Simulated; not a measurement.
Predict the output of the script below (the Python package of the program (0.2.0)).

Script `paw_lapw_hfrh3.py`:
```python
# -*- coding: utf-8 -*-
"""Checking the PAW result for HfRh3 with LAPW."""

import dft as az
import numpy as np


def count_gap(report):
    # lowest empty less highest filled band, counting bands; zero where they overlap
    return max(report.get("gap_by_band_count_ev") or 0.0, 0.0)

crystal = (
    az.Lattice.cubic(3.911)
    .space_group(221)
    .atom("Hf", [0.0, 0.0, 0.0])
    .atom("Rh", [0.0, 0.5, 0.5])
)

calculation = (
    crystal.calculation()
    .functional(az.Functional.LDA)
    .kpoints(mesh=(6, 6, 6))
    .occupations(az.OccupationsMethod.GAUSSIAN, width=0.15)
    .stress()
    .forces()
    .band_table()
)
variants = {
    "PAW": calculation.pseudopotentials("paw"),
    "LAPW": calculation.pseudopotentials("all_electron", lapw=True),
}
# totals differ by the cores that each treatment holds, so compare what does not depend on them
rows = []
for label, variant in variants.items():
    summary = variant.run(threads=1, pin="off").report
    levels = np.array(summary["eigenvalues_ev"][0]) - summary["fermi_energy_ev"]
    print(label, "levels at the first k-point near E_F:", np.round(levels[np.abs(levels) < 5], 3))
    rows.append((label, summary["n_electrons"], np.trace(summary["stress_gpa"]) / 3, count_gap(summary)))
for row in rows:
    print("; ".join(f"{name} = {round(v, 4) if isinstance(v, float) else v}" for name, v in zip(["treatment", "electrons in bands", "P GPa", "gap by band count eV"], row)))
```

Output of `python paw_lapw_hfrh3.py`:
```text
DeckWarning: basis.ecutwfc = 420 eV, auto-derived from the records' recommended cutoffs: set by Hf (normal level)
PAW levels at the first k-point near E_F: [-4.945 -4.945 -4.945 -2.075 -2.075 -2.075 -0.231 -0.231  0.656  1.128
  1.128  1.128  3.713  3.713  3.713  4.212  4.212]
LAPW levels at the first k-point near E_F: [-4.949 -4.949 -4.949 -2.075 -2.075 -2.075 -0.23  -0.23   0.659  1.131
  1.131  1.131  3.71   3.71   3.71   4.217  4.217]
treatment = PAW; electrons in bands = 77.0; P GPa = -8.7029; gap by band count eV = 0.0
treatment = LAPW; electrons in bands = 123.0; P GPa = -8.6582; gap by band count eV = 0.0
```
(Warnings from the package without file and line.)

PAW gives -8.703 GPa and LAPW -8.658 GPa, 0.045 GPa apart. They took 3.2 and 49.5 s of processor time.

Caveats:
- The computed bands are complete only to about 5.2 eV above the Fermi level.
- For a metal this k-point mesh is coarse: on a finer one energies can move by several to tens of meV an atom and pressures by half a GPa or more, differences at one mesh by less.
- A gap by band count of zero or less means overlapping bands, a metal, and at an odd count of electrons it is no gap at all.
- At these settings the cell as given stands under about -9 GPa, so it isn't at this functional's equilibrium volume.
- The structure is a deposited one; some such entries were measured under pressure or heat, so a shift against it needn't be the functional's error alone.
- Levels are Kohn-Sham eigenvalues on this mesh, without spin-orbit coupling.
- Pressure is positive in compression; the treatments may keep other shells as core, so totals and counts of electrons can differ.
- Run time: 54 s on 1 thread of Arm Neoverse V1, with other jobs on the host, peak memory 0.7 GiB.
